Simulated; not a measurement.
**Na: what changed settings do**

The reference input for the program (plane-wave DFT with PAW):

```yaml
crystal:
  lattice:
    - [-1.88829108, 1.88829108, 2.63727668]
    - [1.88829108, -1.88829108, 2.63727668]
    - [1.88829108, 1.88829108, -2.63727668]
  atoms:
    - { symbol: Na, position: [0.0, 0.0, 0.0] }
basis:
  ecutwfc: 420
kpoints:
  mp_grid: { grid: [6, 6, 6] }
hamiltonian:
  xc: pbe
scf:
  occupations: { method: gaussian, width: 0.1 }
output:
  forces: true
  stress: true
  eigenvalues: true
```

Command:

```bash
dft run input.yaml --threads 1 --pin off --max-ram 1331MiB --backend cpu --events-out ev --progress --plain --runs-dir out
```

The run converges in 6 SCF iterations on 30 irreducible k-points: pressure -0.08 GPa, no gap.

These settings were drawn at random to show what each does; none of the numbers is a converged property of the crystal. Each trial's input is given as a difference from the reference's; energies are extrapolated to zero smearing where there is one, and pressure is positive in compression. Charged cells sit in a uniform background, and their pressures hang on that convention.

Problem. Trial 1:

```diff
-basis:
-  ecutwfc: 420
+basis: {}
 kpoints:
-  mp_grid: { grid: [6, 6, 6] }
+  mp_grid: { grid: [3, 1, 2] }
 hamiltonian:
+  pseudopotentials: { kind: nc }
 scf:
+  mixing: { algorithm: broyden, ndim: 4, preconditioner: local_kerker }
+  initial_density: { chi_scale: 0, normalization: atom }
+  convergence: { dr2_threshold: "1e-9 eV" }
+  max_iter: 68
+relax:
+  adjacent_minimum: "off"
+  f_tol: 0.008
+  max_steps: 10
```

What happens?

Solution. The relaxation ends after 1 step and 8 SCF iterations, 0.00 meV per atom in free energy under its start, at 37.61 Å³/atom: at 1197 eV, the cutoff that these potentials take when none is typed, pressure -2.03 GPa, no gap. It warns that the SCF threshold is loose for the stress; that the mesh lowers the symmetry.

Problem. Trial 2:

```diff
-basis:
-  ecutwfc: 420
+basis: {}
 kpoints:
-  mp_grid: { grid: [6, 6, 6] }
+  mp_grid: { kspacing: 0.86 }
 hamiltonian:
+  pseudopotentials: { kind: nc }
 scf:
-  occupations: { method: gaussian, width: 0.1 }
+  occupations: { method: gaussian, width: 0.019 }
+  mixing: { beta: 0.26 }
+  initial_density: { chi_scale: 0, normalization: atom }
+  max_iter: 63
```

What does the program give?

Solution. The run converges in 6 SCF iterations on 6 irreducible k-points: at 1197 eV, the cutoff that these potentials take when none is typed, pressure -0.38 GPa, no gap.

Problem. Trial 3:

```diff
 kpoints:
-  mp_grid: { grid: [6, 6, 6] }
+  mp_grid: { grid: [6, 6, 6], kspacing: 0.4 }
 scf:
+  max_iter: 92
 output:
+  optics: { e_range: [0, 10], sigma: 0.2 }
```

How does this run end?

Solution. The program refuses the input:

```text
Error: invalid value for `kpoints.mp_grid.kspacing`: mutually exclusive with `grid` — set one or the other
```

Next try, with these keys changed back:

```diff
 kpoints:
-  mp_grid: { grid: [6, 6, 6], kspacing: 0.4 }
+  mp_grid: { grid: [6, 6, 6] }
```

The run converges in 7 SCF iterations on 30 irreducible k-points: the reference's energy to 0.01 meV per atom, pressure -0.08 GPa, no gap. It warns that optics were asked on partly filled bands.

Problem. Trial 4:

```diff
 hamiltonian:
-  xc: pbe
+  xc: revpbe
 scf:
-  occupations: { method: gaussian, width: 0.1 }
+  occupations: { method: fermi_dirac, width: 4.1 }
+  max_iter: 58
+magnetization:
+  spin_polarized: true
+  initial_magnetization: 13
```

How does this run end?

Solution. The run converges in 13 SCF iterations on 30 irreducible k-points: pressure 13.71 GPa, no gap, cell moment 0.00 μB. It warns that the starting moments were lost.

Problem. Trial 5:

```diff
 basis:
-  ecutwfc: 420
+  ecutwfc: "38 Ry"
 kpoints:
-  mp_grid: { grid: [6, 6, 6] }
+  mp_grid: { grid: [6, 1, 1] }
 hamiltonian:
-  xc: pbe
+  xc: pbesol
 scf:
-  occupations: { method: gaussian, width: 0.1 }
+  occupations: { method: fermi_dirac, width: "0.005 Ry" }
+  n_extra_bands: 12
+  mixing: { ndim: 6, preconditioner: ldos }
+  max_iter: 91
```

What does the program give?

Solution. The run converges in 6 SCF iterations on 4 irreducible k-points: pressure -4.30 GPa, no gap. It warns that the mesh lowers the symmetry.

Problem. Trial 6:

```diff
 basis:
+  xc_grid: 2
 kpoints:
-  mp_grid: { grid: [6, 6, 6] }
+  mp_grid: { kspacing: 1.3 }
+  band_path: { path: [[0, 0, 0], [0.5, 0, 0], [0.5, 0.5, 0.5]], npoints: 8 }
 scf:
-  occupations: { method: gaussian, width: 0.1 }
+  occupations: { method: fermi_dirac, width: 0.033 }
```

What happens?

Solution. The run converges in 6 SCF iterations on 4 irreducible k-points: energy 853 meV per atom above the reference, pressure 1.18 GPa, no gap.

Problem. Trial 7 (the one atom moved, which only shifts the crystal as a whole):

```diff
 crystal:
   atoms:
-    - { symbol: Na, position: [0.0, 0.0, 0.0] }
+    - { symbol: Na, position: [-0.0686006794, 0.0369575209, -0.0962363098] }
+  symmetry: { detect: true }
 basis:
+  precision: f64
 kpoints:
-  mp_grid: { grid: [6, 6, 6] }
+  mp_grid: { grid: [2, 2, 2] }
 hamiltonian:
-  xc: pbe
+  xc: blyp
 scf:
-  occupations: { method: gaussian, width: 0.1 }
+  occupations: { method: fermi_dirac, width: "100 K" }
```

What happens?

Solution. The run converges in 6 SCF iterations on 4 irreducible k-points: pressure 1.09 GPa, no gap.

Problem. Trial 8:

```diff
 basis:
-  ecutwfc: 420
+  ecutwfc: 450
 kpoints:
-  mp_grid: { grid: [6, 6, 6] }
+  mp_grid: { kspacing: 0.8 }
 hamiltonian:
-  xc: pbe
+  xc: pw92
+  dispersion: d3bj
```

What happens?

Solution. The run converges in 6 SCF iterations on 6 irreducible k-points: pressure -1.77 GPa, no gap. It warns that the dispersion damping is borrowed from another functional.

Problem. Trial 9:

```diff
 basis:
-  ecutwfc: 420
+  ecutwfc: 500
+  ecutrho_ratio: 4
 kpoints:
-  mp_grid: { grid: [6, 6, 6] }
+  mp_grid: { grid: [4, 4, 4], shift: [0.25, 0.25, 0.25] }
 hamiltonian:
-  xc: pbe
+  xc: r2scan
```

What happens?

Solution. The run converges in 6 SCF iterations on 12 irreducible k-points: pressure -0.07 GPa, no gap.

Problem. Trial 10:

```diff
+total_charge: 0.25
 scf:
+  self_checks: high
```

How does this run end?

Solution. The run converges in 6 SCF iterations on 30 irreducible k-points: pressure 2.11 GPa (with the neutralising background of the charged cell), no gap.

Run times: 11 of the runs behind this took 1.1 to 40 s of wall time each (median 3.6 s), on one thread (processor not recorded). For example: PBEsol single point, 1.7 s; BLYP single point, 2.5 s; PBE single point (5 runs), 2.1 to 40 s each; PBE relaxation, 4.1 s; r2SCAN single point, 5.4 s; revPBE single point, 22 s. This isn't a like-for-like benchmark. The program was a development build.
